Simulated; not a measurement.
# EuNiGe3: the effect of target pressure

Crystal: EuNiGe3.

```
Eu Ge Ni
1.0
    -2.16576    2.16576    4.90648
     2.16576   -2.16576    4.90648
     2.16576    2.16576   -4.90648
Eu Ge Ni
1 3 1
Direct
  0.00163 0.00163 0.00000
  0.58318 0.58318 0.00000
  0.74737 0.24737 0.50000
  0.24737 0.74737 0.50000
  0.34594 0.34594 0.00000
```

The cell is a database's computed one.

Alike in all runs:

```yaml
Program: an electronic-structure code
Task: relaxation of cell and atoms
Functional: PBEsol
Potentials_or_basis: built-in PAW
Cutoff: "420 eV (not typed: the program's choice for these potentials)"
k_mesh: 9 × 9 × 9
Occupations: fermi-dirac, width 0.05 eV
Spin: collinear spin, ferromagnetic start
Starting_moments: "[7.0, 0.0, 0.0, 0.0, 1.0] μB"
```

Each run relaxes the cell or the atoms first.

Question: One run gave: relaxed volume 17.03 Å³/atom; moment 6.72 μB. Which target pressure did it use?
A. 30 GPa
B. 5 GPa
C. 2 GPa
D. 0 GPa
E. 10 GPa

Answer: B.

```csv
target pressure,relaxed volume (Å³/atom),moment (μB)
0 GPa,17.86,6.74
2 GPa,17.51,6.73
5 GPa,17.03,6.72
10 GPa,16.38,6.70
20 GPa,15.37,6.67
30 GPa,14.62,6.65
```

Caveats: the plane-wave basis is chosen anew once the cell has moved, so the energies of steps on either side of that aren't comparable; without U or exact exchange the f levels are misplaced, which can shift volumes; the PAW data sets come from PBE, with cores solved anew for the run's functional, which leaves a small shift of forces and pressure; the volume moved by over 15 % (some runs).

Timing: 6 timed runs behind this (PBEsol cell relaxation; inputs of 5 atoms) took 2.6 to 3.9 min of wall time each (median 3.3 min), on 2 threads of Intel Xeon 6975P-C (Granite Rapids). Launch command: `dft run input.yaml --threads 2 --pin off --max-ram 5632MiB --backend cpu --events-out ev --progress --plain --runs-dir out`. The hosts were shared, and the program was a development build.
